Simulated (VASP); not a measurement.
# MoSe2 in VASP: further runs

One slab, MoSe2, is run at these levels: PBE; tasks: single point.

Program: VASP 6.6.1. These are calculated values, not measurements. Logs are shortened: lines on timing, memory, paths and dates and some standing lists are left out, and cuts for length are marked.

## 1. The slab as given

The cell holds a slab with vacuum, 12 atoms: a = 3.288 Å, b = 3.288 Å, c = 34.575 Å, α = 90.00°, β = 90.00°, γ = 120.00°.

## 2. Single point, PBE

File INCAR:

```
PREC = Accurate
ENCUT = 250
EDIFF = 1E-7
ISMEAR = 0
SIGMA = 0.05
LREAL = False
LASPH = True
NELM = 120
ALGO = Normal
ISIF = 2
LWAVE = False
LCHARG = False
LDIPOL = True
IDIPOL = 3
DIPOL = 0.5 0.5 0.500
GGA = PE
NBANDS = 72
LVHAR = True
LVACPOTAV = True
```

File KPOINTS:

```
Automatic mesh
0
Gamma
  3 3 1
```

File POSCAR:

```
MoSe2
1.0
    3.2879993385      0.0000000000      0.0000000000
   -1.6439996692      2.8474909548      0.0000000000
    0.0000000000      0.0000000000     34.5750000000
Se Mo
8 4
Direct
    0.3333333333      0.6666666666      0.1735357918
    0.3333333333      0.6666666666      0.2668112798
    0.6666666667      0.3333333334      0.3600867679
    0.6666666667      0.3333333334      0.4533622560
    0.3333333333      0.6666666666      0.5466377440
    0.3333333333      0.6666666666      0.6399132321
    0.6666666667      0.3333333334      0.7331887202
    0.6666666667      0.3333333334      0.8264642082
    0.6666666667      0.3333333334      0.2201735358
    0.3333333333      0.6666666666      0.4067245119
    0.6666666667      0.3333333334      0.5932754881
    0.3333333333      0.6666666666      0.7798264642
```

Potentials or basis: VASP PAW PBE potentials, release 64 (Se, Mo_sv).

Run with:

```console
$ cat potpaw_PBE.64/Se/POTCAR potpaw_PBE.64/Mo_sv/POTCAR > POTCAR
$ mpirun -np 1 vasp_std > vasp.out
```

OUTCAR:

```text
PREC = Accurate
   ENCUT = 250
   EDIFF = 1E-7
   ISMEAR = 0
   LREAL = False
   LASPH = True
   NELM = 120
   ISIF = 2
   GGA = PE

 Found      3 irreducible k-points:

 Following reciprocal coordinates:
            Coordinates               Weight
  0.000000  0.000000  0.000000      1.000000
  0.333333  0.000000  0.000000      6.000000
  0.333333  0.333333  0.000000      2.000000
   k-points           NKPTS =      3   k-points in BZ     NKDIM =      3   number of bands    NBANDS=     72
   number of dos      NEDOS =    301   number of ions     NIONS =     12
   total plane-waves  NPLWV =  58320
   dimension x,y,z NGX =    18 NGY =   18 NGZ =  180
   dimension x,y,z NGXF=    36 NGYF=   36 NGZF=  360
   ions per type =               8   4
   NGX,Y,Z   is equivalent  to a cutoff of   9.10,  9.10,  8.65 a.u.
   NGXF,Y,Z  is equivalent  to a cutoff of  18.20, 18.20, 17.31 a.u.
 SYSTEM =  unknown system
   PREC   = accura    normal or accurate (medium, high low for compatibility)
   ISTART =      0    job   : 0-new  1-cont  2-samecut
   ICHARG =      2    charge: 1-file 2-atom 10-const
   ISPIN  =      1    spin polarized calculation?
   LNONCOLLINEAR =      F non collinear calculations
   LSORBIT =      F    spin-orbit coupling
   LASPH  =      T    aspherical Exc in radial PAW
   ENCUT  =  250.0 eV  18.37 Ry    4.29 a.u.   4.24  4.24 44.57*2*pi/ulx,y,z
   NELM   =    120;   NELMIN=  2; NELMDL= -5     # of ELM steps
   EDIFF  = 0.1E-06   stopping-criterion for ELM
   LREAL  =      F    real-space projection
   EDIFFG = 0.1E-05   stopping-criterion for IOM
   NSW    =      0    number of steps for IOM
   IBRION =     -1    ionic relax: 0-MD 1-quasi-New 2-CG
   NFREE  =      0    steps in history (QN), initial steepest desc. (CG)
   ISIF   =      2    stress and relaxation
   ISYM   =      2    0-nonsym 1-usesym 2-fastsym
   POTIM  = 0.5000    time-step for ionic-motion
   TEBEG  =    0.0;   TEEND  =   0.0 temperature during run
   PSTRESS=    0.0 pullay stress
   NELECT =     104.0000    total number of electrons
   NUPDOWN=      -1.0000    fix difference up-down
   EMIN   =  10.00;   EMAX   =-10.00  energy-range for DOS
   EFERMI =   0.00;   METHOD = LEGACY
   ISMEAR =     0;   SIGMA  =   0.05  broadening in eV -4-tet -1-fermi 0-gaus
   EFERMI_NEDOS =   21; number of points for ismear=-14 and -15
   IALGO  =     38    algorithm
   IMIX   =      4    mixing-type and parameters
     AMIX     =   0.40;   BMIX     =  1.00
     AMIX_MAG =   1.60;   BMIX_MAG =  1.00
  volume/ion in A,a.u.               =      26.98       182.04
  Fermi-wavevector in a.u.,A,eV,Ry     =   1.121245  2.118846 17.105113  1.257190
  Thomas-Fermi vector in A             =   2.257897
   LORBIT       =      0    0 simple, 1 ext, 2 COOP (PROOUT), +10 PAW based schemes
   GGA     = PE    functional components
   LHFCALC =     F    Hartree Fock is set to
   AEXX    =    0.0000 exact exchange contribution
   IVDW    =     0    specifies the selected vdW correction
   LEPSILON=     F    determine dielectric tensor
   LRPA    =     F    only Hartree local field effects (RPA)
 non-spin polarized calculation
 Gauss-broadening in eV      SIGMA  =   0.05
  energy-cutoff  :      250.00
  volume of cell :      323.71
 maximum number of plane-waves:      2939
 NGX is ok and might be reduce to    18
   NGX =  9   NGY =  9   NGZ = 89

 number of electron     103.9999983 magnetization

 dipolmoment           0.000000      0.000000      0.000000 electrons x Angstroem

 Free energy of the ion-electron system (eV)
  ---------------------------------------------------
  ext. energy  EPLUGINS =         0.00000000
  ---------------------------------------------------
  free energy    TOTEN  =       -79.67134582 eV

  energy without entropy =      -79.67134582  energy(sigma->0) =      -79.67134582

 E-fermi :   4.0456     XC(G=0):  -8.2426

 val. band max:        3.6634842364   @ k =   0.0000   0.0000   0.0000
 cond. band min:       4.6425544488   @ k =   0.3333   0.3333   0.0000
 fundamental gap:      0.9790702124
 Fermi energy:         4.0456281350

 k-point     1 :       0.0000    0.0000    0.0000
  band No.  band energies     occupation
      1     -57.4351      2.00000
      2     -57.4349      2.00000
      3     -57.4317      2.00000
      4     -57.4316      2.00000
      5     -31.7099      2.00000
      6     -31.7091      2.00000
[... 56 lines left out ...]
     63       6.4742      0.00000
     64       6.4742      0.00000

 k-point     2 :       0.3333    0.0000    0.0000
  band No.  band energies     occupation
      1     -57.4157      2.00000
      2     -57.4157      2.00000
      3     -57.4123      2.00000
      4     -57.4122      2.00000
      5     -31.6643      2.00000
      6     -31.6639      2.00000
[... 56 lines left out ...]
     63       6.6688      0.00000
     64       6.9353      0.00000

 k-point     3 :       0.3333    0.3333    0.0000
  band No.  band energies     occupation
      1     -57.4061      2.00000
      2     -57.4061      2.00000
      3     -57.4027      2.00000
      4     -57.4027      2.00000
      5     -31.6484      2.00000
      6     -31.6484      2.00000
[... 56 lines left out ...]
     63       6.5257      0.00000
     64       6.5257      0.00000
 [bands above 64 left out]

------------------------ aborting loop because EDIFF is reached ----------------------------------------

  FORCE on cell =-STRESS in cart. coord.  units (eV):
  Direction    XX          YY          ZZ          XY          YZ          ZX
  --------------------------------------------------------------------------------------
  -------------------------------------------------------------------------------------
  Total        7.1125023      7.1125023     13.3773127      0.0000000      0.0000000     -0.0000000
  in kB       35.2027618     35.2027618     66.2099405      0.0000000      0.0000000     -0.0000000
  external PRESSURE =      45.5384880 kB  Pullay stress =       0.0000000 kB

 VOLUME and BASIS-vectors are now :
 -----------------------------------------------------------------------------
  energy-cutoff  :      250.00
  volume of cell :      323.71
      direct lattice vectors                 reciprocal lattice vectors
     3.287999339  0.000000000  0.000000000     0.304136314  0.175593183  0.000000000
    -1.643999669  2.847490955  0.000000000     0.000000000  0.351186366  0.000000000
     0.000000000  0.000000000 34.575000000     0.000000000  0.000000000  0.028922632

 POSITION                                       TOTAL-FORCE (eV/Angst)
 -----------------------------------------------------------------------------------
      0.00000      1.89833      6.00000        -0.000000      0.000000     -1.037052
      0.00000      1.89833      9.22500         0.000000     -0.000000      0.917340
      1.64400      0.94916     12.45000         0.000000      0.000000     -0.908484
      1.64400      0.94916     15.67500         0.000000     -0.000000      0.908601
      0.00000      1.89833     18.90000        -0.000000      0.000000     -0.908601
      0.00000      1.89833     22.12500         0.000000     -0.000000      0.908484
      1.64400      0.94916     25.35000        -0.000000      0.000000     -0.917340
      1.64400      0.94916     28.57500        -0.000000     -0.000000      1.037052
      1.64400      0.94916      7.61250         0.000000      0.000000     -0.071821
      0.00000      1.89833     14.06250        -0.000000      0.000000     -0.000583
      1.64400      0.94916     20.51250        -0.000000     -0.000000      0.000583
      0.00000      1.89833     26.96250         0.000000     -0.000000      0.071821
 -----------------------------------------------------------------------------------
    total drift:                                0.000000      0.000000      0.000000

  FREE ENERGIE OF THE ION-ELECTRON SYSTEM (eV)
  ---------------------------------------------------
  free  energy   TOTEN  =       -79.6713458212 eV

  energy  without entropy=      -79.6713458212  energy(sigma->0) =      -79.67134582

 vacuum level on the upper side and lower side of the slab         8.542         8.542
```

stdout:

```text
POSCAR found type information on POSCAR SeMo
 POSCAR found :  2 types and      12 ions
 scaLAPACK will be used
 LDA part: xc-table for (Slater+PW92), standard interpolation
 POSCAR, INCAR and KPOINTS ok, starting setup
 FFT: planning ... GRIDC
 FFT: planning ... GRID_SOFT
 FFT: planning ... GRID
 WAVECAR not read
 entering main loop
 -----------------------------------------------------------------------------
|                                                                             |
|           W    W    AA    RRRRR   N    N  II  N    N   GGGG   !!!           |
|           W    W   A  A   R    R  NN   N  II  NN   N  G    G  !!!           |
|           W    W  A    A  R    R  N N  N  II  N N  N  G       !!!           |
|           W WW W  AAAAAA  RRRRR   N  N N  II  N  N N  G  GGG   !            |
|           WW  WW  A    A  R   R   N   NN  II  N   NN  G    G                |
|           W    W  A    A  R    R  N    N  II  N    N   GGGG   !!!           |
|                                                                             |
|     Did not find any points to average over, which means that no vacuum     |
|     field-free region was found. Please increase the size of  your cell     |
|     in the dimension of the dipole correction to obtain accurate            |
|     workfunction values.                                                    |
|                                                                             |
 -----------------------------------------------------------------------------
```

Wall time 70 s (1 thread of Intel Xeon Platinum 8259CL at 2.50GHz (Skylake/Cascade Lake), shared host); peak memory 0.23 GiB.

These settings aren't checked as converged: the numbers below hold their error.

Results:

- Free energy: -79.6713 eV
- Largest force: 1.037 eV/Å
- Band gap on the k mesh: 0.98 eV, indirect (least direct gap 1.36 eV)
- Ionisation potential of the upper face: 4.88 eV

Caveat: the k mesh is coarse (spacing up to 0.74 Å⁻¹), so the values aren't converged; the cutoff is under 1.25 times the usual one of these potentials, so pressure, stress and relaxed cells hold a basis-set (Pulay) error; the cell's inner coordinates are idealised or old, which leaves forces on the atoms.

## 3. Single point, PBE

This run uses another cell than the first one, of 20.73 Å³/atom, 0.769 times its volume.

Changes to INCAR since step 2:

```diff
@@ -1,3 +1,3 @@
 PREC = Accurate
-ENCUT = 250
+ENCUT = 400
 EDIFF = 1E-7
```

File KPOINTS:

```
Automatic mesh
0
Gamma
  6 6 1
```

File POSCAR:

```
MoSe2
1.0
    3.2879993385      0.0000000000      0.0000000000
   -1.6439996692      2.8474909548      0.0000000000
    0.0000000000      0.0000000000     26.5750000000
Se Mo
8 4
Direct
    0.3333333333      0.6666666666      0.0752587018
    0.3333333333      0.6666666666      0.1966133584
    0.6666666667      0.3333333334      0.3179680151
    0.6666666667      0.3333333334      0.4393226717
    0.3333333333      0.6666666666      0.5606773283
    0.3333333333      0.6666666666      0.6820319849
    0.6666666667      0.3333333334      0.8033866416
    0.6666666667      0.3333333334      0.9247412982
    0.6666666667      0.3333333334      0.1359360301
    0.3333333333      0.6666666666      0.3786453434
    0.6666666667      0.3333333334      0.6213546566
    0.3333333333      0.6666666666      0.8640639699
```

Potentials or basis: VASP PAW PBE potentials, release 64 (Se, Mo_sv).

Run with:

```console
$ cat potpaw_PBE.64/Se/POTCAR potpaw_PBE.64/Mo_sv/POTCAR > POTCAR
$ mpirun -np 1 vasp_std > vasp.out
```

OUTCAR:

```text
PREC = Accurate
   ENCUT = 400
   EDIFF = 1E-7
   ISMEAR = 0
   LREAL = False
   LASPH = True
   NELM = 120
   ISIF = 2
   GGA = PE

 Found      7 irreducible k-points:

 Following reciprocal coordinates:
            Coordinates               Weight
  0.000000  0.000000  0.000000      1.000000
  0.166667  0.000000  0.000000      6.000000
  0.333333  0.000000  0.000000      6.000000
  0.500000  0.000000  0.000000      3.000000
  0.166667  0.166667  0.000000      6.000000
  0.333333  0.166667  0.000000     12.000000
   k-points           NKPTS =      7   k-points in BZ     NKDIM =      7   number of bands    NBANDS=     72
   number of dos      NEDOS =    301   number of ions     NIONS =     12
   total plane-waves  NPLWV = 103680
   dimension x,y,z NGX =    24 NGY =   24 NGZ =  180
   dimension x,y,z NGXF=    48 NGYF=   48 NGZF=  360
   ions per type =               8   4
   NGX,Y,Z   is equivalent  to a cutoff of  12.13, 12.13, 11.26 a.u.
   NGXF,Y,Z  is equivalent  to a cutoff of  24.27, 24.27, 22.52 a.u.
[... 77 lines left out ...]
      5     -29.2212      2.00000
      6     -29.2211      2.00000
[... 391 lines left out ...]
     63       8.9777      0.00000
     64       9.1999      0.00000

 [... further k-points ...]

 [bands above 64 left out]

------------------------ aborting loop because EDIFF is reached ----------------------------------------

  FORCE on cell =-STRESS in cart. coord.  units (eV):
  Direction    XX          YY          ZZ          XY          YZ          ZX
  --------------------------------------------------------------------------------------
  -------------------------------------------------------------------------------------
  Total        9.2346700      9.2346700     17.2092048      0.0000000      0.0000000     -0.0000000
  in kB       59.4654368     59.4654368    110.8164003      0.0000000      0.0000000     -0.0000000
  external PRESSURE =      76.5824246 kB  Pullay stress =       0.0000000 kB

 VOLUME and BASIS-vectors are now :
 -----------------------------------------------------------------------------
  energy-cutoff  :      400.00
  volume of cell :      248.81
      direct lattice vectors                 reciprocal lattice vectors
     3.287999339  0.000000000  0.000000000     0.304136314  0.175593183  0.000000000
    -1.643999669  2.847490955  0.000000000     0.000000000  0.351186366  0.000000000
     0.000000000  0.000000000 26.575000000     0.000000000  0.000000000  0.037629351

 POSITION                                       TOTAL-FORCE (eV/Angst)
 -----------------------------------------------------------------------------------
      0.00000      1.89833      2.00000        -0.000000      0.000000     -1.241133
      0.00000      1.89833      5.22500        -0.000000     -0.000000      1.156273
      1.64400      0.94916      8.45000         0.000000     -0.000000     -1.154248
      1.64400      0.94916     11.67500        -0.000000      0.000000      1.153637
      0.00000      1.89833     14.90000        -0.000000     -0.000000     -1.153637
      0.00000      1.89833     18.12500         0.000000      0.000000      1.154248
      1.64400      0.94916     21.35000         0.000000     -0.000000     -1.156273
      1.64400      0.94916     24.57500        -0.000000     -0.000000      1.241133
      1.64400      0.94916      3.61250         0.000000     -0.000000     -0.033523
      0.00000      1.89833     10.06250        -0.000000      0.000000     -0.000170
      1.64400      0.94916     16.51250         0.000000     -0.000000      0.000170
      0.00000      1.89833     22.96250        -0.000000      0.000000      0.033523
 -----------------------------------------------------------------------------------
    total drift:                               -0.000000      0.000000     -0.000000

  FREE ENERGIE OF THE ION-ELECTRON SYSTEM (eV)
  ---------------------------------------------------
  free  energy   TOTEN  =       -79.4680893613 eV

  energy  without entropy=      -79.4680893613  energy(sigma->0) =      -79.46808936
```

stdout:

```text
POSCAR found type information on POSCAR SeMo
 POSCAR found :  2 types and      12 ions
 scaLAPACK will be used
 LDA part: xc-table for (Slater+PW92), standard interpolation
 POSCAR, INCAR and KPOINTS ok, starting setup
 FFT: planning ... GRIDC
[... 62 lines left out ...]
|                                                                             |
|     Did not find any points to average over, which means that no vacuum     |
|     field-free region was found. Please increase the size of  your cell     |
|     in the dimension of the dipole correction to obtain accurate            |
|     workfunction values.                                                    |
|                                                                             |
 -----------------------------------------------------------------------------
```

Run time: 2.3 min. Hardware: 1 thread of Intel Xeon Platinum 8259CL at 2.50GHz (Skylake/Cascade Lake), shared host; peak memory 0.33 GiB.

These settings aren't checked as converged: the numbers below hold their error.

Results:

| Item | Value |
| --- | --- |
| Free energy | -79.4681 eV |
| Largest force | 1.241 eV/Å |
| Band gap on the k mesh | 0.91 eV, indirect (least direct gap 1.39 eV) |

Caveat: the cell's inner coordinates are idealised or old, which leaves forces on the atoms.
